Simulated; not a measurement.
## TiSe2: the effect of functional

Crystal: TiSe2.

```xyz
3
Lattice="3.5825 0.0000 0.0000 -1.7913 3.1026 0.0000 0.0000 0.0000 6.0830" Properties=species:S:1:pos:R:3 pbc="T T T"
Se    1.7913    1.0342    4.5306
Se    0.0000    2.0684    1.5524
Ti    0.0000    0.0000    0.0000
```

The cell isn't the ideal one: volume scaled by 1.04.

Alike in all runs:

* Program: an electronic-structure code
* Task: single point
* Potentials or basis: all-electron LAPW, scalar-relativistic
* Cutoff: 240 eV (chosen from the basis error)
* Basis error allowed: 0.002 eV/atom
* k mesh: 9 × 9 × 5
* Occupations: fermi-dirac, width 0.05 eV
* Spin: no spin polarisation

Question: One run gave: pressure -7.4 GPa; largest force 0.63 eV/Å. Which functional did it use?
A. PBEsol
B. r2SCAN
C. LDA

Answer: C.

```csv
functional,pressure (GPa),largest force (eV/Å)
LDA,-7.4,0.63
PBEsol,-5.1,0.46
r2SCAN,-2.4,0.54
```

Caveats: this functional lacks dispersion, which binds the layers, so the pressure and a relaxed spacing across them are unreliable (some runs).

Wall time of the runs with 3 atoms in the input: LDA single point, 3.6 s; PBEsol single point, 3.9 s; r2SCAN single point, 6 s. They ran on 2 threads of AMD EPYC 9R45 (Zen 5). Each time covers all that its run computed. The hosts were shared, so the times are rough. The program was a development build.
